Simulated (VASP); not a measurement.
Crystal: Ti2O.

```
Ti O
1.0
     2.95408    0.00000    0.00000
    -1.47704    2.55831    0.00000
     0.00000    0.00000    4.82234
Ti O
2 1
Cartesian
  0.0000 1.7055 3.5206
  1.4770 0.8528 1.3018
  0.0000 0.0000 0.0000
```

The cell comes from a database or a generator and needn't be the stable form of this composition.

| Property | Result |
| --- | --- |
| Program | VASP 6.6.1 |
| Task | relaxation of cell and atoms |
| Functional | PBE |
| Potentials or basis | VASP PAW PBE potentials, release 64 (Ti_sv, O) |
| Cutoff | 600 eV |
| k mesh | 18 × 18 × 10 |
| Occupations | gaussian, width 0.1 eV |
| Spin | no spin polarisation |

At the start: pressure 2.3 GPa; volume 12.15 Å³/atom.

Q: How do energy, volume and symmetry change on relaxing?

A: Over 5 steps the energy falls by 2.3 meV/atom and the volume is 12.31 Å³/atom (+1.4 %); space group P-3m1 (No. 164, to 0.05 Å).

The path:
```csv
step,energy change (eV),largest force (eV/Å),pressure (GPa),volume (Å³)
1,0.0000,0.1472,2.32,36.44
2,-0.0027,0.1069,-2.17,37.38
3,-0.0049,0.1199,-0.44,37.00
4,-0.0065,0.0454,-0.20,36.96
5,-0.0069,0.0011,0.00,36.94
```

Final structure:
```
Ti O
1.0
     2.97726    0.00000    0.00000
    -1.48863    2.57838    0.00000
     0.00000    0.00000    4.81234
Ti O
2 1
Direct
  0.33333 0.66667 0.73305
  0.66667 0.33333 0.26695
  0.00000 0.00000 0.00000
```

The PBE cell relaxation behind this (3 atoms in its input) took 74 min of wall time on one MPI rank of AMD EPYC 7571. Launch command: `mpirun -np 1 vasp_std > vasp.out`. The host was shared with other jobs.
